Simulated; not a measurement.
## HgBr (Kuzminite) under changes of volume

One of the cells (30.185 Å³/atom); the others are scaled copies at fixed shape and fractional positions:

```
Hg Br
1.0
    -2.33000    2.33000    5.56000
     2.33000   -2.33000    5.56000
     2.33000    2.33000   -5.56000
Hg Br
2 2
Direct
  0.88400 0.88400 0.00000
  0.11600 0.11600 0.00000
  0.65300 0.65300 0.00000
  0.34700 0.34700 0.00000
```

| Item | Value |
| --- | --- |
| Program | unnamed code |
| Functional | r2SCAN |
| Potentials or basis | built-in PAW |
| Cutoff | 500 eV (not typed: the program's choice for these potentials) |
| k mesh | 8 × 8 × 8 |
| Occupations | fermi-dirac, width 0.05 eV |
| Spin | no spin polarisation |

| volume (Å³/atom) | energy over the lowest point (meV/atom) | pressure (GPa) | gap on the mesh (eV) | largest force (eV/Å) |
| --- | --- | --- | --- | --- |
| 28.374 | 30.19 | 4.1 | 2.47 | 0.318 |
| 28.977 | 16.85 | 3.0 | 2.42 | 0.182 |
| 29.581 | 7.67 | 1.9 | 2.38 | 0.059 |
| 30.185 | ? | ? | ? | ? |
| 30.788 | 0.00 | 0.2 | 2.28 | 0.157 |
| 31.392 | 0.71 | -0.5 | 2.24 | 0.252 |
| 31.996 | 3.98 | -1.2 | 2.19 | 0.338 |

**Question.** What does the run at 30.185 Å³/atom give?

**Answer.** Energy over the lowest point 2.20 meV/atom; pressure 1.0 GPa; gap on the mesh 2.33 eV; largest force 0.079 eV/Å.

Worked out: A Birch-Murnaghan fit of order 3 (a polynomial in V^(-2/3)) to the other rows has its minimum at 30.93 Å³/atom with B0 = V·E''(V) = 38 GPa and B' = 5.2 at fixed shape and positions, which overstates the stiffness. It gives 2.20 meV/atom at 30.185 Å³/atom, against the run's 2.20, and -dE/dV = 1.0 GPa, against 1.0. A straight line through the other rows of the gap, of slope -2.32 eV per unit of ln V, gives 2.33 eV, against the run's 2.33.

Energies are extrapolated to zero smearing.

Caveats: spin-orbit coupling is left out, which moves the levels of the heavy elements; the PAW data sets come from PBE, with cores solved anew for the run's functional, which leaves a small shift of forces and pressure.

A mesh can miss the band edges.

Timing: 7 timed runs behind this (r2SCAN single point; inputs of 4 atoms) needed 15 to 21 s of wall time each (median 17 s), on 2 threads of Arm Neoverse V1. Launch command: `dft run input.yaml --threads 2 --pin off --max-ram 5632MiB --backend cpu --events-out ev --progress --plain --runs-dir out`. The hosts were shared, so the times are rough. The program was a development build.
